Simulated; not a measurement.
# EuNiGe3 (I4mm): band structure with PBE+U

Aim: the band structure of EuNiGe3 with PBE+U.

All numbers are computed with an electronic-structure code; they aren't measurements. Logs are shortened: lines on timing, memory, paths and dates and some standing lists are left out, and cuts for length are marked.

### Step 1. The crystal as given

The structure is tetragonal, space group I4mm (No. 107). Conventional cell: a = 4.332 Å, b = 4.332 Å, c = 9.813 Å, α = 90.00°, β = 90.00°, γ = 90.00°. Eu (site symmetry 4mm) is surrounded by 12 Ge at 3.17 to 3.30 Å and 5 Ni at 3.38 to 3.42 Å. Around Ge (site symmetry 4mm) lie 1 Ni at 2.33 Å. Around Ge (site symmetry 2mm) lie 2 Ni at 2.37 Å and 2 Ge at 2.70 Å. Around Ni (site symmetry 4mm) lie 5 Ge at 2.33 to 2.37 Å.

The cell is a database's computed one.

### Step 2. Band structure, PBE+U, collinear spin, ferromagnetic start

Contents of input.yaml:

```yaml
crystal:
  lattice:
    - [-2.16576158, 2.16576158, 4.90647987]
    - [2.16576158, -2.16576158, 4.90647987]
    - [2.16576158, 2.16576158, -4.90647987]
  atoms:
    - { symbol: Eu, position: [0.00163299, 0.00163299, 0.0], spin: 7.0 }
    - { symbol: Ge, position: [0.58318451, 0.58318451, 0.0] }
    - { symbol: Ge, position: [0.74737291, 0.24737291, 0.5] }
    - { symbol: Ge, position: [0.24737291, 0.74737291, 0.5] }
    - { symbol: Ni, position: [0.34593768, 0.34593768, 0.0], spin: 1.0 }
hamiltonian:
  xc: pbe
  pseudopotentials: { kind: paw }
  hubbard:
    sites:
      - { species: Eu, l: f, u_eff: 6.0 }
      - { species: Ni, l: d, u_eff: 4.0 }
magnetization:
  spin_polarized: true
kpoints:
  mp_grid: { grid: [9, 9, 9] }
  band_path:
    path:
      - [[0.0, 0.0, 0.0], [0.0, 0.0, 0.5], [-0.0974207014, 0.0974207014, 0.5], [-0.2987103507, 0.2987103507, 0.2987103507], [0.0, 0.0, 0.0], [0.5, 0.5, -0.5], [0.2987103507, 0.7012896493, -0.2987103507], [0.0, 0.5, 0.0], [0.25, 0.25, 0.25], [0.5, 0.5, -0.0974207014], [0.5, 0.5, -0.5]]
      - [[0.0, 0.0, 0.5], [0.25, 0.25, 0.25]]
    npoints: 14
scf:
  occupations: { method: fermi_dirac, width: 0.05 }
  n_extra_bands: 12
output:
  forces: true
  stress: true
  eigenvalues: true
  fatbands: false
```

Potentials or basis: built-in PAW.

On the command line:

```bash
$ dft run input.yaml --threads 2 --pin off --max-ram 5120MiB --backend cpu --events-out ev --progress --plain --runs-dir out
```

Output:

```text
Warning: RAYON_NUM_THREADS=2 ignored (pool sized by the plan → 2); use --threads N
Eu: projections on atomic orbitals take those of the free atom [Kr 4d10] 4f7 5s2 5p6 5d0 6s2, of charge +0.00 (hamiltonian.pseudopotentials.projection_atoms); the dataset's partial waves leave at most 1.0e-3 of an orbital's norm unspanned inside its sphere
Ge: projections on atomic orbitals take those of the free atom [Ar] 3d10 4s2 4p2, of charge +0.00 (hamiltonian.pseudopotentials.projection_atoms); the dataset's partial waves leave at most 1.2e-6 of an orbital's norm unspanned inside its sphere
Ni: projections on atomic orbitals take those of the free atom [Ne] 3s2 3p6 3d8 4s2, of charge +0.00 (hamiltonian.pseudopotentials.projection_atoms); the dataset's partial waves leave at most 1.6e-6 of an orbital's norm unspanned inside its sphere
scf.n_extra_bands = 12 over 39 filled bands (N_el = 77.0): the run solves 51 bands
Engine: dft, aarch64-unknown-linux-gnu
Pseudopotentials: kind: paw
Pseudopotential: Eu, paw, valence charge 17, recommended cutoff 420 eV (normal), Eu.paw
Pseudopotential: Ge, paw, valence charge 14, recommended cutoff 420 eV (normal), Ge.paw
Pseudopotential: Ni, paw, valence charge 18, recommended cutoff 420 eV (normal), Ni.paw
Functional definition: PBE
  parameter kappa = 0.804
  parameter beta = 0.06672455060314922
  exchange = pbe_x(kappa = kappa, mu = beta*pi^2/3)
  correlation = pbe_c(beta = beta)
Crystal: 5 atoms, lattice volume = 92.056 Å³
Basis set: ecut = 420 eV, 1761 PW (Γ), exchange–correlation on 80×80×80 points (8 copies of the dense FFT grid, shifted against one another)
Bands: 51, of which v1, the nominal top of the filled ones, is band 39 counted from 1 (38 counted from 0)
Symmetry: 8 space group operations
Space group: I4mm (ITA 107), of the structure as read, at distance tolerance 4.5e-5 Å
Magnetic group: BNS 107.227 (UNI 887), of the structure as read, at distance tolerance 4.5e-5 Å
k-points: 75 of 729 (time reversal used)
Non-local potential: Eu, projectors of the file, l = 0: 3, l = 1: 2, l = 2: 2, l = 3: 3
Non-local potential: Ge, projectors of the file, l = 0: 2, l = 1: 2, l = 2: 3, l = 3: 1
Non-local potential: Ni, projectors of the file, l = 0: 3, l = 1: 2, l = 2: 3, l = 3: 1
PAW form: soft (Blöchl's): semilocal exchange-correlation on the pseudo side does not see the compensation charge
PAW one-centre angular grid: Eu, 590 points (default); XC on 64 Gauss nodes
PAW one-centre angular grid: Ge, 590 points (default); XC on 64 Gauss nodes
PAW one-centre angular grid: Ni, 590 points (default); XC on 64 Gauss nodes
Initial density: superposition of atomic densities (chi_scale 0.1, normalization cell)
Starting moments: Σ|m| = 8 μB on 2 of 5 sites
Initial wavefunctions: pseudopotential atomic-orbital guess
[... 31 lines left out ...]
Absolute magnetization: 7.1676 μB (∫|ρ↑−ρ↓|, with the PAW one-centre terms)
Spin contamination: 0.0657 ħ² per cell (⟨S²⟩ above its minimum at these occupations)
Per-site moments (μB) at R_I (Å): [(6.88171246933795, 1.305838797757742), (-0.011366638856431091, 0.9603386063834578), (-0.01331842191881555, 0.9784185668974809), (-0.013318421918815404, 0.9784185668974809), (-0.022017877842385736, 0.9603386063834578)]
Free energy (F): -27491.511942 eV
Harris-Foulkes:  -27491.511942 eV  (|F-HF|=1.27e-10)
Internal energy: -27491.499647 eV  (E = F + TS)
E sigma→0 (E₀):  -27491.505795 eV
Entropy (-TS):   -0.012295 eV (-2.459 meV/atom)
Fermi energy:    13.176567 eV
--- Per-component energies (eV) ---
  E_band       = -599.540654
  E_kinetic    = 976.621896
  E_local      = -12610.130096  (includes V_loc(G=0)·N_el)
  E_nonlocal   = 2371.557605
  E_hartree    = 5451.261848
  E_xc         = -491.960551
  E_vxc        = -510.413296  (∫ρ·V_xc dr)
  E_hubbard    = 1.995183  (on-site DFT+U / exact-exchange correction)
  E_vhub       = -34.896221  (the Hubbard potential's part of the band-sum identity)
  E_paw        = -14082.575296  (= ΣΔE_a)
  E_vpaw       = -1694.804622  (= ΣTr[D̂ρ^β])
  E_aug_tail   = 0.001454  (compensation charges beyond the density's cutoff)
  E_ewald      = -9108.271691
  E_smearing   = -0.012295  (= −TS)
  E_closure    = 0.000000  (closes the sum)
  Σ components = -27491.511942   (vs F -27491.511942, Δ=0.00e0)
--- Forces (eV/Å), atoms counted from 1 ---
  atom   1  Eu     0.00000000     0.00000000    -0.14776743
  atom   2  Ge     0.00000000     0.00000000     0.00842156
  atom   3  Ge     0.00000000     0.00000000     0.04423944
  atom   4  Ge    -0.00000000     0.00000000     0.04423944
  atom   5  Ni    -0.00000000     0.00000000     0.05086642
  max |Σ_I F_I| component: 5.74e-7 eV/Å
--- Stress (GPa, compression-positive) ---
        3.136713       0.000000       0.000000
        0.000000       3.136713      -0.000000
        0.000000      -0.000000       3.943720
  P = ⅓ Tr σ = 3.4057 GPa (34.057 kbar)
--- Band table (eV; the first three rows and the last of 150) ---
  k-point 0 ↑: bands = ["-88.8971", "-49.3596", "-49.3596", "-49.2963", "-27.1053", "-11.4041", "-11.3995", "-11.3823", "-11.3823", "-11.3494", "-11.3027", "-11.2972", "-11.2802", "-11.2685", "-11.2642", "-11.2642", "-11.2372", "-11.2168", "-11.2168", "-11.2139", "-6.0771", "-5.9723", "-5.9723", "1.0284", "6.2185", "6.7462", "8.9027", "8.9027", "9.3792", "10.3882", "10.5519", "10.6277", "11.1335", "11.1335", "11.2316", "11.2316", "11.3018", "11.3525", "11.3525", "11.4350", "11.4394", "13.3672", "13.7926", "13.7926", "14.4318", "16.5604", "17.4218", "17.8522", "17.8522", "18.4209", "18.7408"]
  k-point 1 ↑: bands = ["-88.8971", "-49.3597", "-49.3597", "-49.2963", "-27.1046", "-11.4047", "-11.3923", "-11.3828", "-11.3763", "-11.3532", "-11.2986", "-11.2948", "-11.2868", "-11.2764", "-11.2631", "-11.2611", "-11.2391", "-11.2182", "-11.2168", "-11.2156", "-6.0738", "-5.9897", "-5.9849", "1.2332", "6.1936", "6.2248", "8.5968", "9.2121", "9.6960", "10.3273", "10.5726", "10.7009", "11.1165", "11.1250", "11.1562", "11.2439", "11.2720", "11.3287", "11.3669", "11.6597", "11.7344", "12.6512", "12.7049", "14.7990", "14.8846", "16.4107", "16.9724", "17.8180", "18.1598", "18.7174", "18.8576"]
  k-point 2 ↑: bands = ["-88.8970", "-49.3597", "-49.3597", "-49.2963", "-27.1029", "-11.4035", "-11.3840", "-11.3737", "-11.3649", "-11.3632", "-11.3002", "-11.2976", "-11.2874", "-11.2867", "-11.2605", "-11.2576", "-11.2425", "-11.2222", "-11.2212", "-11.2150", "-6.0663", "-6.0284", "-6.0168", "1.8152", "5.4031", "5.9972", "8.3540", "9.5222", "9.8045", "10.1148", "10.4943", "10.8360", "11.0310", "11.1063", "11.1915", "11.2379", "11.2877", "11.3104", "11.3748", "11.5625", "11.5931", "11.7344", "13.6516", "14.7330", "15.5622", "16.4067", "17.3170", "17.7392", "18.1244", "18.5676", "19.0694"]
  k-point 74 ↓: bands = ["-88.9165", "-49.3730", "-49.3730", "-49.3280", "-23.9903", "-11.4078", "-11.3996", "-11.3873", "-11.3856", "-11.3539", "-11.3070", "-11.2980", "-11.2868", "-11.2761", "-11.2684", "-11.2650", "-11.2417", "-11.2204", "-11.2179", "-11.2171", "-3.9065", "-3.6927", "-3.6627", "1.8939", "4.7889", "6.3365", "9.2399", "9.3321", "9.6425", "10.3456", "10.5296", "10.7551", "11.4459", "13.4349", "14.0071", "14.4839", "15.0493", "15.7372", "15.9626", "15.9895", "16.2200", "17.1826", "17.3103", "17.9470", "18.7852", "19.4091", "21.2045", "21.3798", "21.9986", "22.0075", "22.1334"]
Occupation matrices written to <dir>
```

Run time: 2.6 min. Hardware: 2 threads of Arm Neoverse V1, shared host; peak memory 1.3 GiB.

Results:

```
Free energy            : -27491.5119 eV
Pressure               : 3.4 GPa
Largest force          : 0.148 eV/Å
Band gap on the k mesh : none (metal or under the smearing width)
Net moment             : 6.97 μB per cell
Absolute moment        : 7.17 μB per cell
Site moments           : Eu +6.88; Ge -0.01; Ni -0.02 μB
```

Forces in eV/Å, atoms in the order of the input:
```
Eu   0.000  0.000 -0.148
Ge   0.000  0.000  0.008
Ge   0.000  0.000  0.044
Ge   0.000  0.000  0.044
Ni   0.000  0.000  0.051
```

Stress tensor (GPa, compression positive):
```
3.14 0.00 0.00
0.00 3.14 0.00
0.00 0.00 3.94
```

Levels at the corners of the path, in eV from the Fermi level:
Spin up:
```csv
point,band 38,band 39,band 40,band 41,band 42,band 43,band 44,band 45,band 46,band 47
Γ,-1.82,-1.82,-1.74,-1.74,0.19,0.62,0.62,1.26,3.38,4.25
X,-1.91,-1.90,-1.83,-1.81,-1.76,2.08,2.55,4.01,4.25,4.49
Y,-1.90,-1.87,-1.74,-1.74,-1.53,1.94,2.42,3.66,3.71,4.36
S,-1.87,-1.75,-1.44,-1.22,-0.37,0.43,1.13,2.29,2.52,3.29
Γ,-1.82,-1.82,-1.74,-1.74,0.19,0.62,0.62,1.26,3.38,4.25
Z,-1.62,-1.62,-1.56,-0.36,1.29,1.57,1.57,2.03,2.72,3.08
S1,-1.87,-1.75,-1.44,-1.22,-0.37,0.43,1.13,2.29,2.52,3.29
N,-1.86,-1.84,-1.77,-0.83,-0.08,0.10,1.24,1.45,1.69,3.70
P,-1.91,-1.90,-1.81,-1.81,-1.65,1.18,3.15,3.15,4.35,4.49
Y1,-1.90,-1.87,-1.74,-1.74,-1.53,1.94,2.42,3.66,3.71,4.36
Z,-1.62,-1.62,-1.56,-0.36,1.29,1.57,1.57,2.03,2.72,3.08
X,-1.91,-1.90,-1.83,-1.81,-1.76,2.08,2.55,4.01,4.25,4.49
P,-1.91,-1.90,-1.81,-1.81,-1.65,1.18,3.15,3.15,4.35,4.49
```
Spin down:
| point | band 33 | band 34 | band 35 | band 36 | band 37 | band 38 |
| --- | --- | --- | --- | --- | --- | --- |
| Γ | -1.84 | -1.84 | 0.41 | 0.44 | 0.44 | 1.49 |
| X | -2.29 | -2.11 | -2.03 | 2.20 | 2.66 | 4.43 |
| Y | -2.23 | -1.97 | -1.57 | 2.10 | 2.55 | 3.92 |
| S | -1.82 | -1.13 | -0.47 | 0.39 | 1.25 | 2.46 |
| Γ | -1.84 | -1.84 | 0.41 | 0.44 | 0.44 | 1.49 |
| Z | -1.93 | -0.19 | 1.37 | 1.84 | 1.84 | 2.28 |
| S1 | -1.82 | -1.13 | -0.47 | 0.39 | 1.25 | 2.46 |
| N | -1.92 | -0.78 | -0.24 | -0.07 | 1.28 | 1.62 |
| P | -2.16 | -2.16 | -1.94 | 1.33 | 3.34 | 3.34 |
| Y1 | -2.23 | -1.97 | -1.57 | 2.10 | 2.55 | 3.92 |
| Z | -1.93 | -0.19 | 1.37 | 1.84 | 1.84 | 2.28 |
| X | -2.29 | -2.11 | -2.03 | 2.20 | 2.66 | 4.43 |
| P | -2.16 | -2.16 | -1.94 | 1.33 | 3.34 | 3.34 |

Eigenvalues of the final occupation matrices:
```csv
site,spin,trace,eigenvalues
site 1,1,6.94,0.99 0.99 0.99 0.99 0.99 0.99 0.99
site 1,2,0.02,0.00 0.00 0.00 0.00 0.00 0.00 0.00
site 2,1,4.50,0.86 0.89 0.91 0.91 0.93
site 2,2,4.51,0.85 0.90 0.91 0.91 0.93
```

Caveat: the magnetic or orbital state may not be the lowest; spin-orbit coupling is left out, which moves the levels of the heavy elements. The state reached can hang on the start; a lower one may exist.
